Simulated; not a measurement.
Runs of the program on ScGa3. It takes space group Pm-3m (No. 221, cubic). The conventional cell has a = 4.095 Å, b = 4.095 Å, c = 4.095 Å, α = 90.00°, β = 90.00°, γ = 90.00°. Ga (site symmetry 4/mmm) has 8 Ga at 2.90 Å and 4 Sc at 2.90 Å as nearest neighbours. Sc (site symmetry m-3m) has 12 Ga at 2.90 Å as nearest neighbours.

```tsv
task	level	cell	smearing	points for each segment of the path	gap on the mesh (eV)	pressure (GPa)	relaxed volume (Å³/atom)
relaxation of cell and atoms	PBE+D3(BJ)	relaxed	fermi-dirac 0.05 eV	-	-	0.0	(a)
band structure	PBEsol	as given	fermi-dirac 0.05 eV	14	none	-2.6	-
single point	PBE	as given	gaussian 0.018 eV	-	none	1.2	-
single point	PBE	as given	gaussian 0.017 eV	-	none	1.2	-
relaxation of cell and atoms	PBEsol	relaxed	fermi-dirac 0.05 eV	-	-	0.0	16.54
```

Alike in all rows: potentials or basis built-in PAW; no spin polarisation; k mesh 7 × 7 × 7; cutoff (eV) 420.

Task: Fill in the values left out.

Result: (a) 16.60.

Caveats: the plane-wave basis is chosen anew once the cell has moved, so the energies of steps on either side of that aren't comparable (some runs); the PAW data sets come from PBE, with cores solved anew for the run's functional, which leaves a small shift of forces and pressure (some runs).

A k mesh can miss the band edges, and the runs leave out spin-orbit coupling on Ga.

A gap of «none» marks a metal or a gap under the smearing width.

Wall time of the runs with 4 atoms in the input: PBE single point (2 runs), 1.1 to 1.5 s each; PBEsol band structure, 1.9 s; PBEsol cell relaxation, 3.7 s; PBE+D3(BJ) cell relaxation, 4.6 s. They ran on 2 threads of various Arm Neoverse and Intel Xeon processors. Each time covers all that its run computed. The hosts were shared with other jobs. The program was a development build.
